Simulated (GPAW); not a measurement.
Crystal: Cu.

```
Cu
1.0
     0.00000    1.80750    1.80750
     1.80750    0.00000    1.80750
     1.80750    1.80750    0.00000
Cu
1
Direct
  0.00000 0.00000 0.00000
```

```yaml
Program: GPAW 26.7.0
Task: relaxation of cell and atoms
Functional: BLYP
Dispersion: D4
Potentials_or_basis: PAW data sets generated in the run's folder for this functional
Cutoff: 600 eV
Basis: pw
k_mesh: 13 × 13 × 13
Occupations: fermi-dirac, width 0.05 eV
Spin: no spin polarisation
```

At the start: pressure -4.5 GPa; volume 11.81 Å³/atom.

Q: Where does the relaxation end?

A: Over 3 steps the energy falls by 4.5 meV/atom and the volume is 11.45 Å³/atom (-3.1 %); space group Fm-3m (No. 225, to 0.05 Å).

Step by step:
```tsv
step	energy change (eV)	largest force (eV/Å)	pressure (GPa)	volume (Å³)
1	0.0000	0.0000	-4.52	11.81
2	-0.0034	0.0000	-2.48	11.64
3	-0.0045	0.0000	0.13	11.45
```

Final structure:
```
Cu
1.0
     0.00000    1.78881    1.78881
     1.78881    0.00000    1.78881
     1.78881    1.78881    0.00000
Cu
1
Direct
  0.00000 0.00000 0.00000
```

Caveat: with this Cu data set, volumes or pressures lay over 1.5 % or 2 GPa off other programs in two to four cells of ten; the real-space grid changes only in steps as the cell moves; pairwise dispersion overbinds metals, which lowers pressure and volume.

The BLYP+D4 cell relaxation behind this took 34 s of wall time on one thread of Arm Neoverse V1. The host was shared with other jobs, which can slow a run.
